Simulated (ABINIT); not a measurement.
Write the native input for ABINIT 10.8.3 (patched build) that does the following.

| Property | Result |
| --- | --- |
| Task | single point |
| Functional | PBE |
| Potentials or basis | PseudoDojo NC SR PBE v0.4.1 standard |
| Cutoff | 1088 eV |
| k mesh | 6 × 6 × 6 |
| Occupations | fermi-dirac, width 0.05 eV |
| Spin | no spin polarisation |

AlAs:

```
As Al
1.0
     0.00000    2.83040    2.83040
     2.83040    0.00000    2.83040
     2.83040    2.83040    0.00000
As Al
1 1
Direct
  0.75000 0.75000 0.75000
  0.00000 0.00000 0.00000
```

These files were run (other wordings do the same):

run.abi

```
pp_dirpath "./"
pseudos "As.upf, Al.upf"

acell 4.0027900669 4.0027900669 4.0027900669 Angstrom
rprim
     0.0000000000     0.7071067812     0.7071067812
     0.7071067812     0.0000000000     0.7071067812
     0.7071067812     0.7071067812     0.0000000000
ntypat 2
znucl 33 13
natom 2
typat 1 2
xred
     0.7500000000     0.7500000000     0.7500000000
     0.0000000000     0.0000000000     0.0000000000

ecut 1088.455450 eV

kptopt 1
ngkpt 6 6 6
nshiftk 1
shiftk 0.0 0.0 0.0

ixc 11

nband 13
occopt 3
tsmear 0.00183747

nstep 100
tolvrs 1.0e-10

iomode 3
prtwf 0
prtden 0
prteig 0
prtebands 0
enunit 2
```

Potentials or basis: PseudoDojo NC SR PBE v0.4.1 standard.

Command:

```bash
$ mpirun --bind-to none -np 4 abinit run.abi > log 2>&1
```

It gave:

```
Pressure                                              : 2.5 GPa
Band gap on the k mesh                                : 1.44 eV, indirect (least direct gap 2.05 eV)
Valence electrons inside the program's atomic spheres : As 12.43; Al 0.90
```

Wall time 8.8 s on 4 MPI ranks on Arm Neoverse V2, with other jobs on the host, peak memory 0.32 GiB a rank.
